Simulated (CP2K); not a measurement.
Ge2Mo:

```xyz
3
Lattice="4.7187 0.0000 0.0000 2.3825 4.0730 0.0000 -3.5506 -2.0365 2.3477" Properties=species:S:1:pos:R:3 pbc="T T T"
Mo    0.0000    0.0000    0.0000
Ge    2.4025    1.3780    0.0000
Ge    4.6987    2.6950    0.0000
```

The cell comes from a database or a generator and needn't be the stable form of this composition.

- Program: CP2K 2026.2
- Task: single point
- Functional: PBE
- Potentials or basis: POTENTIAL_UZH Mo GTH-PBE-q14, Ge GTH-PBE-q4; TZVP-MOLOPT-PBE-GTH basis
- Density cutoff: 6123 eV
- k mesh: 11 × 11 × 11
- Occupations: fermi-dirac, width 0.05 eV
- Spin: no spin polarisation

On this cell: pressure 6.3 GPa; largest force 0.113 eV/Å; band gap on the k mesh none (metal or under the smearing width).

The same run follows on a disturbed copy (atoms moved at random, drawn with an rms of 0.05 Å):

```
Mo Ge
1.0
     4.71869    0.00000    0.00000
     2.38252    4.07304    0.00000
    -3.55060   -2.03652    2.34773
Mo Ge
1 2
Direct
  0.01634 0.99462 0.00767
  0.33169 0.32600 0.98236
  0.66364 0.66549 0.00999
```

**Question.** What does the disturbed cell give?

**Answer.** The energy (extrapolated to zero smearing) moves by +9.1 meV/atom; pressure 6.7 GPa; largest force 0.502 eV/Å; band gap on the k mesh none (metal or under the smearing width).

Forces on the atoms (eV/Å):
```
Mo  -0.377  0.219 -0.191
Ge  -0.067 -0.133  0.410
Ge   0.443 -0.087 -0.219
```

Stress tensor (GPa, compression positive):
```
 8.08  1.17 -0.08
 1.17  6.29 -0.01
-0.08 -0.01  5.75
```

Caveats: the basis of atomic orbitals isn't converged, which shifts pressures, moduli and gaps.

Timing: of two timed runs behind this (PBE single point; inputs of 3 atoms), the shorter took 2.5 min of wall time and the longer 3.6 min, on one thread of Arm Neoverse V1. Launch command: `OMP_NUM_THREADS=1 cp2k.psmp -i ge2mo_scf.inp -o ge2mo_scf.out`. The hosts were shared, so the times are rough.
